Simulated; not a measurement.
Si:

```
CELL_PARAMETERS angstrom
2.62054 0.00000 0.00000
-1.31027 2.26946 0.00000
0.00000 0.00000 2.46635
ATOMIC_POSITIONS crystal
Si 0.00000 0.00000 0.00000
```

This isn't the form of Si at room conditions, which is diamond.

- Program: an electronic-structure code
- Task: relaxation of cell and atoms
- Functional: LDA
- Potentials or basis: built-in PAW
- Cutoff: 420 eV (not typed: the program's choice for these potentials)
- k mesh: 12 × 12 × 11
- Occupations: fermi-dirac, width 0.05 eV
- Spin: no spin polarisation

At the start: volume 14.67 Å³/atom.

Question: How do energy, volume and symmetry change on relaxing?

Answer: It ends after 5 steps and the volume is 14.52 Å³/atom (-1.0 %); space group P6/mmm (No. 191, to 0.05 Å).

The path:
```csv
step,energy change (eV),largest force (eV/Å),volume (Å³)
1,0.0000,0.0000,14.67
2,-0.0019,0.0000,14.56
3,-0.0021,0.0000,14.52
4,-0.0021,0.0000,14.52
5,-0.0020,0.0000,14.52
```

Final structure:
```
Si
1.0
     2.60141    0.00000    0.00000
    -1.30070    2.25288    0.00000
     0.00000    0.00000    2.47792
Si
1
Direct
  0.00000 0.00000 0.00000
```

Caveat: the plane-wave basis is chosen anew once the cell has moved, so the energies of steps on either side of that aren't comparable; the PAW data sets come from PBE, with cores solved anew for the run's functional, which leaves a small shift of forces and pressure.

Timing: a run of the LDA cell relaxation behind this took 3.2 s (wall time) on 2 threads of Arm Neoverse V1, with a peak memory of 0.27 GiB. The command was `dft run input.yaml --threads 2 --pin off --max-ram 5632MiB --backend cpu --events-out ev --progress --plain --runs-dir out`. The host was shared, so the time is rough. The program was a development build.
